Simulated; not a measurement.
## MgRh: how the free axis answers a strain

MgRh, Pm-3m, a = 3.090 Å. The structure is a COD entry; whether it is the stable form wasn't checked. The program: r2SCAN, PAW, 500 eV, Γ-centred 16×16×16 mesh on 2 atoms, Gaussian smearing 0.10 eV; no spin polarisation. Series: biaxial strain in the a-b plane, c and atoms relaxed; x is the strain in per cent. y is the change of c in per cent of 3.090 Å.

| x (%) | y (%) |
| --- | --- |
| -4.5 | 5.61 |
| -3.0 | 3.50 |
| -1.5 | 1.64 |
| 0.0 | 0.00 |
| 1.5 | -1.40 |
| 3.0 | ? |
| 4.5 | -3.66 |

Problem. Fit y = c1 x + c2 x² to the other rows, say what c1 measures, and predict the missing y.

Solution. Least squares on the rows shown. y = −1.027 x + 0.04805 x². With no stress along c, c1 = −2C12/C11 = -1.027. At x = 3.0 the fit asked for gives -2.65 %. The run gave -2.61 %, so the fit is 0.04 % too low, 0.43 % of the span of the series, against an rms of 0.02 % on the fitted rows. With a term in x³ added, a fit to the same known rows predicts -2.63 %, which recovers part of the miss; the known rows don't hold the rest.

Cost: 7 runs of about 12 core-minutes in all, on Arm Neoverse V1 (shared hosts).